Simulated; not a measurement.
HfB2: the effect of functional

Crystal: HfB2.

```
CELL_PARAMETERS angstrom
3.20158 0.00000 0.00000
-1.60079 2.77265 0.00000
0.00000 0.00000 3.54825
ATOMIC_POSITIONS crystal
Hf 0.00000 0.00000 0.00000
B 0.66667 0.33333 0.50000
B 0.33333 0.66667 0.50000
```

The cell isn't the ideal one: volume scaled by 1.06.

Alike in all runs:

```yaml
Program: an electronic-structure code
Task: single point
Potentials_or_basis: all-electron LAPW, scalar-relativistic
Basis_error_allowed: 0.002 eV/atom
k_mesh: 10 × 10 × 8
Occupations: fermi-dirac, width 0.05 eV
Spin: no spin polarisation
```

```csv
functional,cutoff,pressure (GPa)
LDA,253 eV (chosen from the basis error),-22.3
PBEsol,250 eV (chosen from the basis error),-17.0
r2SCAN,250 eV (chosen from the basis error),?
```

Problem. What does the run with functional r2SCAN give?

Solution. Pressure -13.9 GPa.

Timing: 3 timed runs behind this (inputs of 3 atoms) needed 6.7 to 7.4 s of wall time each, on 2 threads of Arm Neoverse V1 or Arm Neoverse V2. The hosts were shared, so the times are rough. The program was a development build.
